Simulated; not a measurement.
# Choice of functional: LuHg

```
Lu Hg
1.0
     3.60700    0.00000    0.00000
     0.00000    3.60700    0.00000
     0.00000    0.00000    3.60700
Lu Hg
1 1
Direct
  0.50000 0.50000 0.50000
  0.00000 0.00000 0.00000
```

Atoms are numbered in the order listed.

Conventional cell: a = 3.607 Å, b = 3.607 Å, c = 3.607 Å, α = 90.00°, β = 90.00°, γ = 90.00°. Lu (atom 1) has 8 Hg at 3.12 Å as nearest neighbours. Hg (atom 2) has 8 Lu at 3.12 Å as nearest neighbours.

The cell is COD entry 1523433, as deposited and not checked against the literature; nothing was relaxed.

Spin–orbit coupling is left out, though it moves levels of the heavy atoms by tenths of an eV or more.

One fixed cell is solved with several functionals by PAW with the default files, scalar-relativistically. A positive pressure means that the functional wants a larger cell.

The PAW files were made with PBE; their cores are remade for each functional.

The runs use a Γ-centred 10×10×10 k mesh, Fermi–Dirac smearing of 0.05 eV, cutoff 420 eV, no spin polarisation.

Cutoffs: PBE 420 eV, LDA 420 eV, PBEsol 420 eV, r²SCAN 500 eV.

Order the settings by the pressure that they give at this fixed cell, lowest first.
A. PBE
B. LDA
C. PBEsol
D. r²SCAN

B (-4.17 GPa), C (-1.12 GPa), D (0.81 GPa), A (3.05 GPa).

| setting | P (GPa) | lowest level at Γ above −25 eV, from the valence-band top or, without a gap, the Fermi level (eV) |
| --- | --- | --- |
| PBE | 3.05 | -8.84 |
| LDA | -4.17 | -8.85 |
| PBEsol | -1.12 | -8.85 |
| r²SCAN | 0.81 | -9.33 |

Cost: 4 timed runs behind this (inputs of 2 atoms) took 10 to 27 s of wall time each, on one thread of Intel Xeon Platinum 8259CL (Skylake/Cascade Lake), where recorded. Launch command: `dft run input.yaml --threads 1 --pin off --max-ram 2048MiB --backend cpu --events-out ev --progress --plain --runs-dir out`. Some hosts were shared, and the program was a development build.
